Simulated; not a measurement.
EuPtGe3

Method: PBE+U (U_eff = 6 eV on Eu 4f), scalar-relativistic; collinear spin; PAW, 420 eV, Γ-centred 8×8×8 mesh, 0.05 eV Gaussian smearing. The datasets are the program's generated set soft_2.

```
Eu Ge Pt
1.0
    -2.26403    2.26403    5.09217
     2.26403   -2.26403    5.09217
     2.26403    2.26403   -5.09217
Eu Ge Pt
1 3 1
Direct
  0.00010 0.00010 0.00000
  0.40402 0.40402 0.00000
  0.75715 0.25715 0.50000
  0.25715 0.75715 0.50000
  0.64735 0.64735 0.00000
```

The chain of runs began from a measured cell (COD), expanded in volume.

Cell and atoms are those of this level's equilibrium.

| Item | Value |
| --- | --- |
| Space group | I4mm (No. 107) |
| Volume | 20.88 Å³/atom |
| Band gap | zero (metallic) |
| Density of states at the Fermi level | 0.28 states/(eV·atom) |
| Magnetic state | ferromagnetic (the only order tried) |
| Site spin moments | Eu 6.93 μB |
| Spin moment of the cell | 7.01 μB |
| f electrons (orthogonalised atomic orbitals) | Eu 6.98 |
| Bulk modulus (Birch–Murnaghan) | 81 GPa |
| Pressure derivative B0′ | 5.0 |

**Question.** What does PBE+U give for the Bader charges?

**Answer.** Eu 1.27; Ge -0.24, 0.05; Pt -1.13 e.

**What was measured.** A measured cell of tetragonal EuPtGe3 (space group I4mm) at 293 K, from the Crystallography Open Database (2006), has a, c = 4.463, 10.062 Å and 20.05 Å³/atom.

**Against experiment.** PBE+U gives 4.528, 10.184 Å and 20.88 Å³/atom, +4.2 % in volume (+1.4 % in length) from the database's cell. PBE tends to overestimate volumes, and a Hubbard U, which takes the open shell out of the bonding, usually adds to that. Spin–orbit coupling, left out, also moves the volume of such heavy elements' compounds.

Spin–orbit coupling, which matters for such heavy elements, is left out. The run wasn't fully tested for a lower electronic state. Site moments are of spin, integrated over atomic spheres. No antiparallel order was tried.

Time and hardware: 8 of the runs behind this (inputs of 5 atoms) took 93 s to 2.2 min of wall time each (median 1.9 min), on 4 threads of Arm Neoverse V2. Launch command: `dft run input.yaml --threads 4 --pin off --max-ram 7168MiB --backend cpu --events-out ev --progress --plain --runs-dir out`. The hosts were shared, and the program was a development build.
